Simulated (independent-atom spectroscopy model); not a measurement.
Neutron scattering length density of Ba₂GeSe₄

Material: Ba₂GeSe₄, density 5.12 g/cm³ (from a cell in the Crystallography Open Database). Calculated from tabulated bound coherent scattering lengths (real part) and cross sections, with absorption scaled as 1/v; nuclear scattering only.

Wavelength 1.54 Å.

```
Scattering length density                                : 2.33 × 10⁻⁶ Å⁻²
Critical q                                               : 0.0108 Å⁻¹
Absorption coefficient                                   : 0.204 cm⁻¹
Incoherent coefficient                                   : 0.00818 cm⁻¹
N × coherent cross section (no crystal structure)        : 0.218 cm⁻¹
1/e length, absorption and incoherent                    : 47.2 mm
X-ray scattering length density at Cu Kα (rₑNΣf₁, Henke) : 35.9 × 10⁻⁶ Å⁻²
```
